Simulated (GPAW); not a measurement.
A run of GPAW 26.7.0:

run.py

```python
import numpy as np
from ase.dft.bandgap import bandgap
from ase.io import read, write
from gpaw import GPAW, PW

atoms = read('Cd2SeS.xyz')
atoms.pbc = (True, True, False)

calc = GPAW(mode=PW(450),
            xc='LDA',
            kpts={'size': (7, 7, 1), 'gamma': True},
            occupations={'name': 'fermi-dirac', 'width': 0.05},
            nbands=57,
            convergence={'density': 1e-05, 'energy': 1e-05},
            maxiter=150,
            poissonsolver={'dipolelayer': 'xy'},
            txt='gpaw.txt')
atoms.calc = calc
energy = atoms.get_potential_energy()
forces = atoms.get_forces()
calc.write('gs.gpw')
write('result.traj', atoms)
print(f'Energy: {energy:.6f} eV')
print('Forces (eV/A):')
print(forces.round(4))
print('Fermi level:', round(calc.get_fermi_level(), 4), 'eV')
print(f'Gap: {bandgap(calc)[0]:.4f} eV, direct: {bandgap(calc, direct=True)[0]:.4f} eV')

v = calc.get_electrostatic_potential().mean(axis=(0, 1))
z = np.arange(len(v)) * atoms.cell[2, 2] / len(v)
ef = calc.get_fermi_level()
np.savetxt('planar.dat', np.c_[z, v], fmt='%.4f')
below, above = np.interp([1.5, atoms.cell[2, 2] - 1.5], z, v) - ef
print(f'Work functions: bottom {below:.4f} eV, top {above:.4f} eV')
print('Dipole moment:', *calc.get_dipole_moment().round(5), 'e A')
```

File Cd2SeS.xyz:

```xyz
8
Lattice="4.2976524075 0.0000000000 0.0000000000 -2.1488262037 3.7218761616 0.0000000000 0.0000000000 0.0000000000 26.4379349565" Properties=species:S:1:pos:R:3 pbc="T T T"
Cd     0.0000000000      0.0000000000      7.5000000000
Se     0.0000000001      2.4812507496      8.4496999411
Cd     0.0000000001      2.4812507496     11.1400083701
S      0.0000000000      0.0000000000     11.9300619564
Cd     0.0000000000      0.0000000000     14.5078730001
Se     0.0000000001      2.4812507496     15.4575729412
Cd     0.0000000001      2.4812507496     18.1478813702
S      0.0000000000      0.0000000000     18.9379349565
```

Potentials or basis: the program's PAW data sets (release 1.2.1) made for this functional, pw.

The run is started by

```bash
$ OMP_NUM_THREADS=1 python run.py
```

Hardware: 1 thread of Arm Neoverse V1 (shared host).

**Question.** How long does it take, and how much memory?

**Answer.** Run time: 3 min on 1 thread of Arm Neoverse V1, with other jobs on the host, peak memory 0.36 GiB. Counts: scf iterations 20, plane waves 9223, bands 57, k points 8.
